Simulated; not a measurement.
SCF settings and convergence: MgO

MgO is taken as a measured crystal structure (space group Fm-3m), 2 atoms in the cell. The computed pressure is over 10 GPa in size, so the cell is far from the computed equilibrium volume. Source: COD entry 9006469; it may be a high-temperature, high-pressure or metastable form.

```yaml
crystal:
  lattice:
    - [0.00000, 2.16360, 2.16360]
    - [2.16360, 0.00000, 2.16360]
    - [2.16360, 2.16360, 0.00000]
  atoms:
    - { symbol: Mg, position: [0.00000, 0.00000, 0.00000] }
    - { symbol: O, position: [0.50000, 0.50000, 0.50000] }
```

Numbers behind element symbols give the atom's place in this list.

Computed with DFT, r2SCAN, PAW, plane waves, scalar-relativistic in a development build ahead of 0.2.0.

- Plane-wave cutoff: 500 eV
- k-point mesh: 8×8×8 (Γ-centred)
- Occupations: Gaussian smearing, 0.02 eV
- Spin: off

The starting density is a sum of atomic densities corrected by a trained network, so it is already close to self-consistency.

Gaps of semilocal functionals run low against measured ones.

Command:
```sh
dft run input.yaml --threads 2 --pin off --max-ram 5120MiB --backend cpu --events-out ev --progress --plain --runs-dir out
```

Machine: 2 threads of Arm Neoverse V2, on a shared host.

Each row changes the named settings. The search for lower states is off throughout, and rows that name a mixer don't switch to direct minimisation unless they say so. “A, then B” is a new run with the settings A changed by B. Counts include iterations that the program adds to test a close or to solve more bands, and some failed runs stop two short of their limit.

```csv
settings,iteration limit,outcome,wall time (s),result against the default run
default SCF settings,default,converged in 6 iterations,0.91,reference
"Anderson, β 0.2, history 12, no preconditioner",50,converged in 7 iterations,0.82,the same free energy
fixed occupations,50,converged in 6 iterations,0.76,"free energy unchanged, zero-width estimate unchanged"
cutoff 520 eV,default,converged in 6 iterations,0.77,free energy shifted by -0.3 meV/atom
"Broyden, β 0.7, history 4, no preconditioner",50,converged in 6 iterations,0.81,the same free energy
1 band beyond the filled ones,50,converged in 6 iterations,0.73,the same free energy
"Broyden, β 0.3, preconditioner Kerker scaled by the density of states",50,converged in 7 iterations,0.83,the same free energy
"Broyden, β 0.1, history 4, no preconditioner",50,converged in 8 iterations,0.86,the same free energy
iteration limit 5,5,not converged after 5 iterations,0.58,cut off early
"iteration limit 5, then iteration limit raised to 200",200,converged in 6 iterations,0.77,the same free energy
unknown mixer pulay2,default,input refused,0.02,"YAML parse error: error: line 19 column 24: unknown variant `pulay2`, expected one of auto, anderson, broyden, msr1 [...]"
```

With the default settings (MSR1 mixing, preconditioner none) the run converges, with a gap of 4.85 eV on the k-mesh. At the default threshold and band count the same state takes 6 iterations at best (“default SCF settings”) and 8 at worst (“Broyden, β 0.1, history 4, no preconditioner”). 2 of 11 runs gave no result.
